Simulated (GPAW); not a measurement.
# WC (Qusongite) (P-6m2) in GPAW: further runs, part 2 of 2

GPAW 26.7.0. The steps go on from the part before.

## 3. Single point, LDA+U

run.py reads:

```python
from ase.dft.bandgap import bandgap
from ase.io import read, write
from ase.units import GPa
from gpaw import GPAW, PW

atoms = read('WC.cif')

calc = GPAW(mode=PW(600),
            xc='LDA',
            kpts={'size': (8, 8, 8), 'gamma': True},
            occupations={'name': 'fermi-dirac', 'width': 0.05},
            setups={'W': ':d,5.3'},
            nbands=19,
            maxiter=120,
            txt='gpaw.txt')
atoms.calc = calc
energy = atoms.get_potential_energy()
forces = atoms.get_forces()
stress = atoms.get_stress()
calc.write('gs.gpw')
write('result.traj', atoms)
print(f'Energy: {energy:.6f} eV')
print('Forces (eV/A):')
print(forces.round(4))
print('Stress (GPa):', (stress / GPa).round(3))
print('Fermi level:', round(calc.get_fermi_level(), 4), 'eV')
print(f'Gap: {bandgap(calc)[0]:.4f} eV, direct: {bandgap(calc, direct=True)[0]:.4f} eV')
```

WC.cif reads:

```cif
data_WC
_cell_length_a 2.90650000
_cell_length_b 2.90650000
_cell_length_c 2.83660000
_cell_angle_alpha 90.00000000
_cell_angle_beta 90.00000000
_cell_angle_gamma 120.00000000
_space_group_name_H-M_alt 'P-6m2'
_space_group_name_Hall 'P -6 2'
_space_group_IT_number 187
loop_
_space_group_symop_operation_xyz
'x,y,z'
'-x+y,-x,-z'
'-y,x-y,z'
'x,y,-z'
'-x+y,-x,z'
'-y,x-y,-z'
'-y,-x,-z'
'x,x-y,z'
'-x+y,y,-z'
'-y,-x,z'
'x,x-y,-z'
'-x+y,y,z'
loop_
_atom_site_label
_atom_site_type_symbol
_atom_site_symmetry_multiplicity
_atom_site_Wyckoff_symbol
_atom_site_fract_x
_atom_site_fract_y
_atom_site_fract_z
_atom_site_occupancy
W1 W 1 a 0.0000000000 0.0000000000 0.0000000000 1
C1 C 1 f 0.6666666667 0.3333333333 0.5000000000 1
```

Potentials or basis: the program's PAW data sets (release 1.2.1) made for this functional, pw.

The run is started by

```console
OMP_NUM_THREADS=1 python run.py
```

gpaw.txt:

```text
__  _  _
 | _ |_)|_||  |
 |__||  | ||/\| - 26.7.0

Input parameters:
  mode=PW(ecut=600.0),
  kpts=MonkhorstPack(size=(8, 8, 8), gamma=True),
  maxiter=120,
  nbands=19,
  occupations=Occupations(name='fermi-dirac', width=0.05),
  setups={'W': ':d,5.3'},
  xc=XC(name='LDA')

Diagonalizing LCAO Hamiltonian
Converting LCAO to pw mode

           C

       W

Atoms  # Å, Bohr magnetons
|   | symbol |        x |        y |        z |    initial magnetic moments |
|---|--------|----------|----------|----------|-----------------------------|
| 0 |      W | 0.000000 | 0.000000 | 0.000000 | ( 0.0000,  0.0000,  0.0000) |
| 1 |      C | 1.453250 | 0.839034 | 1.418300 | ( 0.0000,  0.0000,  0.0000) |

Unit cell  # Å
| periodic |         x |        y |        z |  lengths |     angles |
|----------|-----------|----------|----------|----------|------------|
|      yes |  2.906500 | 0.000000 | 0.000000 | 2.906500 |  90.000000 |
|      yes | -1.453250 | 2.517103 | 0.000000 | 2.906500 |  90.000000 |
|      yes |  0.000000 | 0.000000 | 2.836600 | 2.836600 | 120.000000 |

Number of symmetries: 12
Symmetry operations  # r_c * U_cc + t_c -> r_c
|    | kind |            matrix            |
|----|------|------------------------------|
|  0 |  σ   |  1, 1, 0,  0,-1, 0,  0, 0, 1 |
|  1 |  C2  |  1, 1, 0,  0,-1, 0,  0, 0,-1 |
|  2 |  E   |  1, 0, 0,  0, 1, 0,  0, 0, 1 |
|  3 |  σ   |  1, 0, 0,  0, 1, 0,  0, 0,-1 |
|  4 |  C3  |  0, 1, 0, -1,-1, 0,  0, 0, 1 |
|  5 |  S3  |  0, 1, 0, -1,-1, 0,  0, 0,-1 |
|  6 |  σ   |  0,-1, 0, -1, 0, 0,  0, 0, 1 |
|  7 |  C2  |  0,-1, 0, -1, 0, 0,  0, 0,-1 |
|  8 |  σ   | -1, 0, 0,  1, 1, 0,  0, 0, 1 |
|  9 |  C2  | -1, 0, 0,  1, 1, 0,  0, 0,-1 |
| 10 |  C3  | -1,-1, 0,  1, 0, 0,  0, 0, 1 |
| 11 |  S3  | -1,-1, 0,  1, 0, 0,  0, 0,-1 |

BZ-sampling:
  Number of BZ points: 512
  Number of IBZ points: 50

  Monkhorst-Pack size: [8, 8, 8]
  Monkhorst-Pack shift: [0.0625, 0.0625, 0.0625]

K-points  # in reciprocal-cell coordinates
|     |                                coordinates |     weight |
|-----|--------------------------------------------|------------|
|   0 | (  0.00000000,   0.00000000,   0.00000000) | 0.00195312 |
|   1 | (  0.00000000,   0.00000000,   0.12500000) | 0.00390625 |
|   2 | (  0.00000000,   0.00000000,   0.25000000) | 0.00390625 |
|   3 | (  0.00000000,   0.00000000,   0.37500000) | 0.00390625 |
|   4 | (  0.00000000,   0.00000000,   0.50000000) | 0.00195312 |
|   5 | (  0.12500000,   0.00000000,   0.00000000) | 0.01171875 |
|   6 | (  0.12500000,   0.00000000,   0.12500000) | 0.02343750 |
|   7 | (  0.12500000,   0.00000000,   0.25000000) | 0.02343750 |
|   8 | (  0.12500000,   0.00000000,   0.37500000) | 0.02343750 |
|   9 | (  0.12500000,   0.00000000,   0.50000000) | 0.01171875 |
| ... |                                            |            |
|  49 | (  0.50000000,   0.50000000,   0.50000000) | 0.00585938 |

Plane wave coefficients: 702
Cutoff: 600.0 eV

Spin-components: 1 (collinear spins)
Bands:           19
Projectors:      11
Spin-degeneracy: 2
Datatype:        complex128

Parallelization:
  kpt:    1
  domain: 1
  band:   1

Density:
  Valence electrons: 18.0
  Components: 1
  Grid points: [18 18 18]
  Charge: 0.0  # |e|

Potential:
  Grid points: [18 18 18]

species:
  W:
    name:    Tungsten
    Z:       74.0
    valence: 14
    core:    60
    charge:  0.0  # [|e|]
    Hubbard: {U: 5.3,  # eV
              l: 2,
              scale: True}
    compensation charges:
      type: gauss
      rc: 0.40  # [Å]
      lmax: 2
    cutoffs:
      filter: 2.36  # [Å]
      core: 3.02  # [Å]
    projectors
    | kind |    occ | energy [eV] | rcut [Å] |
    |------|--------|-------------|----------|
    |   5s |  2.000 |     -79.053 |    1.344 |
    |   6s |  2.000 |      -5.886 |    1.344 |
    |   5p |  6.000 |     -43.417 |    1.355 |
    |   6p |  0.000 |      -1.469 |    1.355 |
    |   5d |  4.000 |      -4.693 |    1.228 |
    |    d |        |      22.518 |    1.228 |

    Using partial waves for W as LCAO basis

  C:
    name:    Carbon
    Z:       6.0
    valence: 4
    core:    2
    charge:  0.0  # [|e|]
    compensation charges:
      type: gauss
      rc: 0.20  # [Å]
      lmax: 2
    cutoffs:
      filter: 1.14  # [Å]
      core: 1.14  # [Å]
    projectors
    | kind |    occ | energy [eV] | rcut [Å] |
    |------|--------|-------------|----------|
    |   2s |  2.000 |     -13.639 |    0.635 |
    |   2p |  2.000 |      -5.414 |    0.635 |
    |    s |        |      13.573 |    0.635 |
    |    p |        |      21.797 |    0.635 |
    |    d |        |       0.000 |    0.635 |

    Using partial waves for C as LCAO basis

Reference energy: -439534.908752  # eV

eigensolver:
  PPCG
  Converge bands: occupied
  niter=2

density mixing:
  MSR1-Mixer
  Pratt-step length: 0.05
  Maximum mixing coefficient: 0.75
  Old densities: 10
  SVD Regularization: 0.005
  Good broyden scale: 1.0
  Trust region scale: 1.0
  Backstep threshold: 4.0
  History deletion threshold: 6.0
  Fourier metric: weight=20.0, sigma=0.015

occupation numbers:
  Fermi-Dirac:
    width: 0.0500  # eV

poisson solver:
  ecut: 4800.0  # eV

xc functional:
  name: None

convergence criteria:
- Maximum [total energy] change in last 3 cyles: 0.0005 eV / valence electron
- Maximum integral of absolute [dens]ity change: 0.0001 electrons / valence electron
- Maximum integral of absolute [eigenst]ate change: 4e-08 eV^2 / valence electron
maximum number of iterations: 120

SCF iterations
|iter     | |      energy | eigst |  dens |
|---------|-|-------------|-------|-------|
|iter:   1| |  -18.995003 | -0.11 |       |
|iter:   2| |  -18.413052 | -2.63 | -0.89 |
|iter:   3| |  -17.001696 | -1.61 | -0.95 |
|iter:   4| |  -17.012682 | -3.44 | -1.69 |
|iter:   5| |  -17.025216 | -3.49 | -1.94 |
|iter:   6| |  -17.025748 | -5.13 | -2.79 |
|iter:   7| |  -17.025847c| -6.46 | -3.47 |
|iter:   8| |  -17.025889c| -6.52 | -3.73 |
|iter:   9| |  -17.025889c| -8.00c| -4.08c|

Converged in 9 steps
Energy contributions relative to reference atoms: (reference = -439534.908752)

Energy contributions:
  Kinetic:          11.127935
  Coulomb:         -13.297758
  Zero:              0.010300
  External:          0.000000
  Xc:              -14.864883
  Entropy:          -0.002968
  Spinorbit:         0.000000
  ----------------------------
  Free energy:     -17.027374
  Extrapolated:    -17.025889

dipole moment: (-4.729151, -9.839051, -10.623654)  # |e|*Ang

Fermi level: 14.066
Eigenvalues  # (at kpt = [0.000, 0.000, 0.000])
| band index |      eig [eV] | occ [0-2] |
|------------|---------------|-----------|
|          0 |       -60.241 |     2.000 |
|          1 |       -24.448 |     2.000 |
|          2 |       -24.334 |     2.000 |
|          3 |       -24.334 |     2.000 |
|          4 |        -0.386 |     2.000 |
|          5 |         9.574 |     2.000 |
[... 9 lines left out ...]
|         15 |        30.692 |     0.000 |
|         16 |        30.692 |     0.000 |
|        ... |               |           |
|         18 |        37.828 |     0.000 |

No gap
No difference between direct/indirect transitions

Forces  # eV/Ang
|        x |       y |       z |
|----------|---------|---------|
| -0.00000 | 0.00000 | 0.00000 |  # W    0
| -0.00000 | 0.00000 | 0.00000 |  # C    1

Stress tensor  # eV/Ang^3
|         x |         y |        z |
|-----------|-----------|----------|
|  0.029461 | -0.000000 | 0.000000 |
| -0.000000 |  0.029461 | 0.000000 |
|  0.000000 |  0.000000 | 0.049623 |

# Writing to gs.gpw (mode='')
```

Results:

```yaml
Free_energy: -17.0274 eV
Pressure: -5.8 GPa
Band_gap_on_the_k_mesh: none (metal or under the smearing width)
```

Caveat: the cutoff is short for stress and forces, so pressures can be off by a GPa or more; U without spin polarisation on a metal has little footing; the U is typed as a test and isn't derived for this compound. The run has no spin-orbit coupling, so splittings on W are missing.

## 4. Relaxation of cell and atoms, TASK

run.py reads:

```python
from ase import Atoms
from ase.filters import FrechetCellFilter
from ase.io import write
from ase.optimize import BFGS
from gpaw import GPAW, PW

atoms = Atoms(['W', 'C'],
              cell=[[2.9065, 0.0, 0.0],
                    [-1.45325, 2.5171028361, 0.0],
                    [0.0, 0.0, 2.8366]],
              scaled_positions=[[0.0, 0.0, 0.0],
                                [0.6666666667, 0.3333333333, 0.5]],
              pbc=True)

calc = GPAW(mode=PW(800),
            xc='MGGA_X_TASK+LDA_C_PW',
            kpts={'size': (7, 7, 7), 'gamma': True},
            occupations={'name': 'fermi-dirac', 'width': 0.05},
            nbands=19,
            convergence={'density': 1e-06, 'energy': 1e-06, 'eigenstates': 1e-10},
            maxiter=150,
            txt='gpaw.txt')
atoms.calc = calc
opt = BFGS(FrechetCellFilter(atoms), trajectory='relax.traj', logfile='-')
done = opt.run(fmax=0.02, steps=40)
calc.write('gs.gpw')
write('result.traj', atoms)
print('Converged:', done)
print('Cell:', atoms.cell.cellpar().round(4))
print('Volume:', round(atoms.get_volume(), 4))
print(atoms.get_scaled_positions().round(5))
```

Potentials or basis: GPAW PAW data sets (gpaw-data 1.2.1), pw.

The run is started by

```console
OMP_NUM_THREADS=1 python run.py
```

The run converged. Its results:

- Free energy: 36.8382 eV
- Relaxed volume: 10.56 Å³/atom
- Relaxed cell: a = 2.925 Å, b = 2.925 Å, c = 2.851 Å, α = 90.00°, β = 90.00°, γ = 120.00°
- Space group after relaxing (to 0.05 Å): P-6m2 (No. 187)
- Energy gained by relaxing: 4.5 meV/atom
- Ionic steps: 5
- Pressure after relaxing: 0.0 GPa
- Band gap on the k mesh: none (metal or under the smearing width)

Step by step:
```tsv
step	energy change (eV)	largest force (eV/Å)	pressure (GPa)	volume (Å³)
1	0.0000	0.0000	7.22	20.75
2	-0.0071	0.0000	3.06	20.96
3	-0.0090	0.0000	0.06	21.12
4	-0.0090	0.0000	-0.02	21.13
5	-0.0090	0.0000	-0.02	21.13
```

Final structure:
```xyz
2
Lattice="2.9254 0.0000 0.0000 -1.4627 2.5335 0.0000 0.0000 0.0000 2.8506" Properties=species:S:1:pos:R:3 pbc="T T T"
W     0.0000    0.0000    0.0000
C     1.4627    0.8445    1.4253
```

Levels at points of the mesh, in eV from the Fermi level:
```
           k point  band 5  band 6  band 7  band 8  band 9  band 10  band 11  band 12  band 13  band 14
(0.00, 0.00, 0.00)  -16.18   -4.73   -3.75   -3.75   -0.03     3.30     3.30     6.08     6.08     6.92
```

Caveat: the real-space grid changes only in steps as the cell moves; the PAW data sets were made with another functional, which shifts forces and pressure a little. Zero-point motion and thermal expansion aren't in these numbers.

## 5. Relaxation of cell and atoms, PBEsol+D4

run.py reads:

```python
from ase.calculators.mixing import SumCalculator
from ase.filters import FrechetCellFilter
from ase.io import read, write
from ase.optimize import BFGS
from dftd4.ase import DFTD4
from gpaw import GPAW, PW, setup_paths

setup_paths.insert(0, '.')

atoms = read('POSCAR')

calc = GPAW(mode=PW(800),
            xc='PBEsol',
            kpts={'size': (7, 7, 7), 'gamma': True},
            occupations={'name': 'fermi-dirac', 'width': 0.05},
            nbands=19,
            convergence={'density': 1e-05, 'energy': 1e-05},
            maxiter=150,
            txt='gpaw.txt')
atoms.calc = SumCalculator([calc, DFTD4(method='pbesol')])
opt = BFGS(FrechetCellFilter(atoms), trajectory='relax.traj', logfile='-')
done = opt.run(fmax=0.02, steps=40)
calc.write('gs.gpw')
write('result.traj', atoms)
print('Converged:', done)
print('Cell:', atoms.cell.cellpar().round(4))
print('Volume:', round(atoms.get_volume(), 4))
print(atoms.get_scaled_positions().round(5))
```

POSCAR reads:

```
WC
1.0
    2.9065000000      0.0000000000      0.0000000000
   -1.4532500000      2.5171028361      0.0000000000
    0.0000000000      0.0000000000      2.8366000000
W C
1 1
Direct
    0.0000000000      0.0000000000      0.0000000000
    0.6666666667      0.3333333333      0.5000000000
```

Potentials or basis: PAW data sets generated in the run's folder for this functional, pw.

The run is started by

```console
gpaw-setup -f PBEsol C W
OMP_NUM_THREADS=1 python run.py
```

It converged, with:

* Free energy: -23.1272 eV
* Relaxed volume: 10.18 Å³/atom
* Relaxed cell: a = 2.889 Å, b = 2.889 Å, c = 2.819 Å, α = 90.00°, β = 90.00°, γ = 120.00°
* Space group after relaxing (to 0.05 Å): P-6m2 (No. 187)
* Energy gained by relaxing: 4.4 meV/atom
* Ionic steps: 4
* Pressure after relaxing: 0.0 GPa
* Band gap on the k mesh: none (metal or under the smearing width)
* Dispersion energy per atom: -0.288 eV

Stress tensor (GPa, compression positive):
```
-0.12  0.00  0.00
 0.00 -0.12  0.00
 0.00  0.00  0.24
```

The path:
| step | energy change (eV) | largest force (eV/Å) | pressure (GPa) | volume (Å³) |
| --- | --- | --- | --- | --- |
| 1 | 0.0000 | 0.0000 | -7.64 | 20.75 |
| 2 | -0.0073 | 0.0000 | -3.38 | 20.53 |
| 3 | -0.0088 | 0.0000 | 0.06 | 20.36 |
| 4 | -0.0088 | 0.0000 | 0.00 | 20.37 |

Final structure:
```xyz
2
Lattice="2.8885 0.0000 0.0000 -1.4443 2.5016 0.0000 0.0000 0.0000 2.8186" Properties=species:S:1:pos:R:3 pbc="T T T"
W     0.0000    0.0000    0.0000
C     1.4443    0.8339    1.4093
```

Levels at points of the mesh, in eV from the Fermi level:
```csv
k point,band 5,band 6,band 7,band 8,band 9,band 10,band 11,band 12,band 13,band 14
"(0.00, 0.00, 0.00)",-14.65,-4.53,-3.51,-3.51,0.01,3.20,3.20,5.65,5.65,6.46
```

Caveat: the real-space grid changes only in steps as the cell moves; pairwise dispersion overbinds metals, which lowers pressure and volume. The run has no spin-orbit coupling, so splittings on W are missing.

## 6. Summary

| task | level | potentials or basis | U | cell | k mesh | cutoff (eV) | maxiter | optimizer | fmax | max steps | target pressure | gap on the mesh (eV) | pressure (GPa) | relaxed volume (Å³/atom) |
| --- | --- | --- | --- | --- | --- | --- | --- | --- | --- | --- | --- | --- | --- | --- |
| relaxation of cell and atoms | PBEsol | PAW data sets generated in the run's folder for this functional, pw | - | relaxed to 30 GPa | 8 × 8 × 7 | 800 | 150 | BFGS | 0.02 eV/Å | 60 | 30 GPa | none | 29.9 | - |
| single point | LDA+U | the program's PAW data sets (release 1.2.1) made for this functional, pw | W d U = 5.3 eV | as given | 8 × 8 × 8 | 600 | 120 | - | - | - | - | none | -5.8 | - |
| relaxation of cell and atoms | TASK | GPAW PAW data sets (gpaw-data 1.2.1), pw | - | relaxed | 7 × 7 × 7 | 800 | 150 | BFGS | 0.02 eV/Å | 40 | - | none | 0.0 | 10.56 |
| relaxation of cell and atoms | PBEsol+D4 | PAW data sets generated in the run's folder for this functional, pw | - | relaxed | 7 × 7 × 7 | 800 | 150 | BFGS | 0.02 eV/Å | 40 | - | none | 0.0 | 10.18 |

Alike in all rows: no spin polarisation; smearing fermi-dirac 0.05 eV.

Caveats: the real-space grid changes only in steps as the cell moves (some runs); the cutoff is short for stress and forces, so pressures can be off by a GPa or more (some runs); U without spin polarisation on a metal has little footing (some runs); the U is typed as a test and isn't derived for this compound (some runs); the PAW data sets were made with another functional, which shifts forces and pressure a little (some runs); pairwise dispersion overbinds metals, which lowers pressure and volume (some runs).

Total energies depend on the potentials used, so only differences within one code and one set of settings carry meaning.
